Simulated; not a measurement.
YAlGe squeezed and stretched

A database entry relaxed whole under r2SCAN (Cmcm):

```yaml
crystal:
  lattice:
    - [2.01728, -5.23731, 0.00000]
    - [2.01728, 5.23731, 0.00000]
    - [0.00000, 0.00000, 5.75692]
  atoms:
    - { symbol: Y, position: [0.68972, 0.31028, 0.25000] }
    - { symbol: Y, position: [0.31028, 0.68972, 0.75000] }
    - { symbol: Al, position: [0.00000, 0.00000, 0.00000] }
    - { symbol: Al, position: [0.00000, 0.00000, 0.50000] }
    - { symbol: Ge, position: [0.39456, 0.60544, 0.25000] }
    - { symbol: Ge, position: [0.60544, 0.39456, 0.75000] }
```

The cell was scaled uniformly, its shape held, and the atoms relaxed at each volume with plane-wave PAW DFT (r2SCAN, 500 eV, 9×9×6 Γ-centred mesh, fermi-dirac occupations of width 0.100 eV; no spin, no spin-orbit coupling). One row is withheld.

```tsv
volume (Å³/atom)	energy over the lowest (meV/atom)	pressure (GPa)
19.058	21.9	6.15
19.463	9.3	3.87
19.869	2.2	1.83
20.274	0.0	-0.02
20.680	2.2	-1.67
21.085	?	?
21.491	18.3	-4.50
```

Problem. Fit the pressures of the other rows to the third-order Birch-Murnaghan form.

Solution. With f = [(V₀/V)^(2/3) − 1]/2 and P = 3B₀f(1 + 2f)^(5/2)[1 + 3(B₀′ − 4)f/2], least squares gives V₀ = 20.27 Å³ an atom, B₀ = 87.3 GPa and B₀′ = 4.3; the rows miss the fit by less than 0.01 GPa. The slope of the energies differs from these pressures by less than 0.05 GPa.

Problem. What does the withheld row hold?

Solution. The fit gives -3.16 GPa at 21.085 Å³; the run gave -3.16 GPa and 8.5 meV an atom.

Caveats: the shape of the cell was held, so B₀ is an upper bound where the axes differ in stiffness; 0 K, fixed nuclei; the symmetry was kept, and this need not be the phase that is stable at 0 K; one mesh for all volumes; pressure is positive in compression.

Time and hardware: 8 timed runs behind this (inputs of 6 atoms) needed 67 s to 2.4 min of wall time each (median 2.1 min), on 2 threads of Arm Neoverse V1. Launch command: `dft run input.yaml --threads 2 --pin off --max-ram 5632MiB --backend cpu --events-out ev --progress --plain --runs-dir out`. The hosts were shared, and the program was a development build.
